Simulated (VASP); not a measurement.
# CeO (Fm-3m) in VASP: a series of runs, part 2 of 2

VASP 6.6.1. Earlier steps stand in the parts before.

### 3 Single point, PBE, collinear spin, ferromagnetic start

Input file INCAR:

```
ADDGRID = False
ALGO = Normal
EDIFF = 1E-6
ENCUT = 250
GGA = PE
ISIF = 2
ISMEAR = 0
ISPIN = 2
LASPH = True
LCHARG = False
LMAXMIX = 6
LORBIT = 11
LREAL = False
LWAVE = False
MAGMOM = 1 0
NELM = 100
PREC = Accurate
SIGMA = 0.05
```

Input file KPOINTS:

```
k-points
0
Gamma
  10 10 10
```

Input file POSCAR:

```
CeO
1.0
    0.0000000000      2.4831414422      2.4831414422
    2.4831414422      0.0000000000      2.4831414422
    2.4831414422      2.4831414422      0.0000000000
Ce O
1 1
Direct
    0.0000000000      0.0000000000      0.0000000000
    0.5000000000      0.5000000000      0.5000000000
```

Potentials or basis: VASP PAW PBE potentials, release 64 (Ce, O_s).

Run with:

```sh
$ cat potpaw_PBE.64/Ce/POTCAR potpaw_PBE.64/O_s/POTCAR > POTCAR
$ mpirun -np 1 vasp_std > vasp.out
```

OUTCAR:

```text
EDIFF = 1E-6
   ENCUT = 250
   GGA = PE
   ISIF = 2
   ISMEAR = 0
   ISPIN = 2
   LASPH = True
   LORBIT = 11
   LREAL = False
   NELM = 100
   PREC = Accurate

 Found     47 irreducible k-points:

 Following reciprocal coordinates:
            Coordinates               Weight
  0.000000  0.000000  0.000000      1.000000
  0.100000  0.000000  0.000000      8.000000
  0.200000  0.000000  0.000000      8.000000
  0.300000  0.000000  0.000000      8.000000
  0.400000  0.000000  0.000000      8.000000
  0.500000  0.000000  0.000000      4.000000
   k-points           NKPTS =     47   k-points in BZ     NKDIM =     47   number of bands    NBANDS=     14
   number of dos      NEDOS =    301   number of ions     NIONS =      2
   total plane-waves  NPLWV =   5832
   dimension x,y,z NGX =    18 NGY =   18 NGZ =   18
   dimension x,y,z NGXF=    36 NGYF=   36 NGZF=   36
   ions per type =               1   1
   NGX,Y,Z   is equivalent  to a cutoff of   8.52,  8.52,  8.52 a.u.
   NGXF,Y,Z  is equivalent  to a cutoff of  17.04, 17.04, 17.04 a.u.
 SYSTEM =  unknown system
   PREC   = accura    normal or accurate (medium, high low for compatibility)
   ISTART =      0    job   : 0-new  1-cont  2-samecut
   ICHARG =      2    charge: 1-file 2-atom 10-const
   ISPIN  =      2    spin polarized calculation?
   LNONCOLLINEAR =      F non collinear calculations
   LSORBIT =      F    spin-orbit coupling
   LASPH  =      T    aspherical Exc in radial PAW
   ENCUT  =  250.0 eV  18.37 Ry    4.29 a.u.   4.53  4.53  4.53*2*pi/ulx,y,z
   NELM   =    100;   NELMIN=  2; NELMDL= -5     # of ELM steps
   EDIFF  = 0.1E-05   stopping-criterion for ELM
   LREAL  =      F    real-space projection
   EDIFFG = 0.1E-04   stopping-criterion for IOM
   NSW    =      0    number of steps for IOM
   IBRION =     -1    ionic relax: 0-MD 1-quasi-New 2-CG
   NFREE  =      0    steps in history (QN), initial steepest desc. (CG)
   ISIF   =      2    stress and relaxation
   ISYM   =      2    0-nonsym 1-usesym 2-fastsym
   POTIM  = 0.5000    time-step for ionic-motion
   TEBEG  =    0.0;   TEEND  =   0.0 temperature during run
   PSTRESS=    0.0 pullay stress
   NELECT =      18.0000    total number of electrons
   NUPDOWN=      -1.0000    fix difference up-down
   EMIN   =  10.00;   EMAX   =-10.00  energy-range for DOS
[... 145 lines left out ...]
     13      10.9722      0.00000
     14      11.0073      0.00000

 [... further k-points ...]

 spin component 2

 k-point     1 :       0.0000    0.0000    0.0000
  band No.  band energies     occupation
      1     -24.6694      1.00000
      2      -9.0996      1.00000
      3      -6.4556      1.00000
      4      -6.4556      1.00000
      5      -6.4556      1.00000
      6       5.5214      1.00000
      7       5.5214      1.00000
      8       5.5214      1.00000
      9      10.0967      1.00000
     10      11.1709      0.00000
     11      11.1709      0.00000
     12      11.1709      0.00000
     13      11.3153      0.00000
     14      11.3153      0.00000
[... 71 lines left out ...]
      1     -24.2635      1.00000
      2     -11.2349      1.00000
      3      -6.6115      1.00000
      4      -6.6115      1.00000
      5      -5.4851      1.00000
      6       3.6268      1.00000
      7       4.1528      1.00000
      8       4.1528      1.00000
      9      10.4058      0.08032
     10      10.5840      0.00000
     11      10.5841      0.00000
     12      10.9782      0.00000
     13      10.9782      0.00000
     14      11.0143      0.00000

 [... further k-points ...]

------------------------ aborting loop because EDIFF is reached ----------------------------------------

  FORCE on cell =-STRESS in cart. coord.  units (eV):
  Direction    XX          YY          ZZ          XY          YZ          ZX
  --------------------------------------------------------------------------------------
  -------------------------------------------------------------------------------------
  Total       -1.6515787     -1.6515787     -1.6515787     -0.0000000     -0.0000000     -0.0000000
  in kB      -86.4122834    -86.4122834    -86.4122834     -0.0000000     -0.0000000     -0.0000000
  external PRESSURE =     -86.4122834 kB  Pullay stress =       0.0000000 kB

 VOLUME and BASIS-vectors are now :
 -----------------------------------------------------------------------------
  energy-cutoff  :      250.00
  volume of cell :       30.62
      direct lattice vectors                 reciprocal lattice vectors
     0.000000000  2.483141442  2.483141442    -0.201357841  0.201357841  0.201357841
     2.483141442  0.000000000  2.483141442     0.201357841 -0.201357841  0.201357841
     2.483141442  2.483141442  0.000000000     0.201357841  0.201357841 -0.201357841

 POSITION                                       TOTAL-FORCE (eV/Angst)
 -----------------------------------------------------------------------------------
      0.00000      0.00000      0.00000         0.000000      0.000000     -0.000000
      2.48314      2.48314      2.48314         0.000000      0.000000      0.000000
 -----------------------------------------------------------------------------------
    total drift:                               -0.000000      0.000000      0.000000

  FREE ENERGIE OF THE ION-ELECTRON SYSTEM (eV)
  ---------------------------------------------------
  free  energy   TOTEN  =       -16.6757982150 eV

  energy  without entropy=      -16.6716705222  energy(sigma->0) =      -16.67373437

 total charge

# of ion       s       p       d       f       tot
--------------------------------------------------
    1        1.968   5.756   0.975   1.108   9.808
    2        1.793   4.157   0.000   0.000   5.950
--------------------------------------------------
tot          3.761   9.913   0.975   1.108  15.757

 magnetization (x)

# of ion       s       p       d       f       tot
--------------------------------------------------
    1       -0.000   0.000   0.000   0.008   0.008
    2       -0.000  -0.000   0.000   0.000  -0.000
--------------------------------------------------
tot         -0.000  -0.000   0.000   0.008   0.008
```

OSZICAR:

```text
N       E                     dE             d eps       ncg     rms          rms(c)
DAV:   1     0.116326969488E+03    0.11633E+03   -0.48491E+03  2664   0.894E+02
DAV:   2    -0.941082325764E+01   -0.12574E+03   -0.12065E+03  3680   0.221E+02
DAV:   3    -0.180172532418E+02   -0.86064E+01   -0.81566E+01  3570   0.672E+01
[... 13 lines left out ...]
DAV:  17    -0.166757913012E+02   -0.15135E-05   -0.12599E-06  2030   0.884E-03    0.859E-03
DAV:  18    -0.166757939456E+02   -0.26444E-05   -0.17561E-05  4354   0.261E-02    0.760E-03
DAV:  19    -0.166757940853E+02   -0.13964E-06   -0.66239E-05  4454   0.551E-02    0.604E-03
DAV:  20    -0.166757979610E+02   -0.38757E-05   -0.59960E-06  3538   0.219E-02    0.373E-03
DAV:  21    -0.166757982150E+02   -0.25401E-06   -0.61371E-06  3274   0.187E-02
   1 F= -.16675798E+02 E0= -.16673734E+02  d E =-.412769E-02  mag=     0.0081
```

stdout:

```text
POSCAR found type information on POSCAR CeO
 POSCAR found :  2 types and       2 ions
 scaLAPACK will be used
 LDA part: xc-table for (Slater+PW92), standard interpolation
 POSCAR, INCAR and KPOINTS ok, starting setup
 FFT: planning ... GRIDC
 FFT: planning ... GRID_SOFT
 FFT: planning ... GRID
 WAVECAR not read
 entering main loop
```

Run time: 22 s. Hardware: 1 thread of AMD EPYC 9R45 (Zen 5), shared host; peak memory 0.11 GiB.

The run converged, but a check on its numbers failed (symmetry, net force, bounds or a known fault of this set-up), so they aren't taken as properties of the crystal.

Caveat: the cutoff lies under the usual one of these potentials, so the numbers hold a large basis-set error; the magnetic or orbital state may not be the lowest; spin-orbit coupling is left out, which moves the levels of the heavy elements; without U or exact exchange the f levels are misplaced, which can close gaps and shift moments and volumes.

### 4 Single point, PBE, collinear spin, ferromagnetic start

Edit INCAR of step 3 so:

```diff
@@ -3,3 +3,3 @@
 EDIFF = 1E-6
-ENCUT = 250
+ENCUT = 400
 GGA = PE
```

Input file KPOINTS:

```
k-points
0
Gamma
  8 8 8
```

POSCAR is that of step 3.

Run with:

```sh
$ cat potpaw_PBE.64/Ce/POTCAR potpaw_PBE.64/O_s/POTCAR > POTCAR
$ mpirun -np 1 vasp_std > vasp.out
```

Wall time 17 s (1 thread of AMD EPYC 9R45 (Zen 5), shared host); peak memory 0.13 GiB.

The run converged, but some of its settings lie outside the range that counts as converged, so its numbers aren't taken as properties of the crystal.

Results:

```
Free energy                                           : -16.6449 eV
Pressure                                              : 1.5 GPa
Band gap on the k mesh                                : none (metal or under the smearing width)
Net moment                                            : 0.07 μB per cell
Site moments                                          : Ce +0.06; O -0.00 μB
Valence electrons inside the program's atomic spheres : Ce 9.81; O 5.90
```

Caveat: the magnetic or orbital state may not be the lowest; spin-orbit coupling is left out, which moves the levels of the heavy elements; without U or exact exchange the f levels are misplaced, which can close gaps and shift moments and volumes.

### 5 Single point, PBE, collinear spin, ferromagnetic start

Edit INCAR of step 4 so:

```diff
@@ -3,3 +3,3 @@
 EDIFF = 1E-6
-ENCUT = 400
+ENCUT = 450
 GGA = PE
```

KPOINTS is that of step 4.

POSCAR is that of step 4.

Run with:

```sh
$ cat potpaw_PBE.64/Ce/POTCAR potpaw_PBE.64/O_s/POTCAR > POTCAR
$ mpirun -np 1 vasp_std > vasp.out
```

Run time: 17 s. Hardware: 1 thread of AMD EPYC 9R45 (Zen 5), shared host; peak memory 0.14 GiB.

These settings aren't checked as converged: the numbers below hold their error.

What came out:

```
Free energy                                           : -16.6448 eV
Pressure                                              : 1.5 GPa
Band gap on the k mesh                                : none (metal or under the smearing width)
Net moment                                            : 0.07 μB per cell
Site moments                                          : Ce +0.06; O -0.00 μB
Valence electrons inside the program's atomic spheres : Ce 9.82; O 5.90
```

Caveat: the magnetic or orbital state may not be the lowest; spin-orbit coupling is left out, which moves the levels of the heavy elements; without U or exact exchange the f levels are misplaced, which can close gaps and shift moments and volumes.
